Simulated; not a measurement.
## CaC2: what symmetry allows forces and stress to be

```yaml
crystal:
  lattice:
    - [-1.95243, 1.91218, 3.14018]
    - [1.74730, -2.03866, 3.09267]
    - [1.97974, 2.06598, -3.21658]
  atoms:
    - { symbol: Ca, position: [0.00000, 0.00000, 0.00000] }
    - { symbol: C, position: [0.59696, 0.60376, 0.99573] }
    - { symbol: C, position: [0.40304, 0.39624, 0.00427] }
```

Computed with an electronic-structure code, DFT PBE, scalar-relativistic, plane waves, PAW.

Cutoff 420 eV; k points 10×10×10 on the computed 3-atom cell (Γ-centred); Gaussian smearing, width 0.02 eV; no spin polarisation.

This distorted cell has space group P-1, with 2 operations.

Task: Without a calculation: in which directions can each atom feel a force?

Result: A force must be left unchanged by every operation that keeps its atom in place, so it lies in the space that those operations leave fixed. Atoms that the group maps onto each other feel forces of one size.
```tsv
atom	site symmetry	operations at the site	equivalent to atom	allowed force (Cartesian)
Ca1	-1	2	1	none
C2	1	1	2	any direction
C3	1	1	2	any direction
```

That leaves 3 independent force components of 9. A relaxation in this cell that keeps the symmetry moves the atoms in these directions alone.

Task: And the stress tensor?

Result: It must be invariant under the point group, which leaves 6 independent components.

Task: Do the computed values obey this?

Result: Yes. Forces (eV/Å):
```
Ca1  0.000  0.000  0.000
C2  -0.108  0.078 -1.763
C3   0.108 -0.078  1.763
```

Stress (GPa, compression positive, xx yy zz yz xz xy): 4.17 -0.24 0.17 0.37 0.58 -0.60. The program imposes the same operations on density, forces and stress, so this confirms the analysis and is no independent test of the calculation.

The PBE single point behind this (3 atoms in its input) took 10 s of wall time on one thread (processor not recorded). The program was a development build.
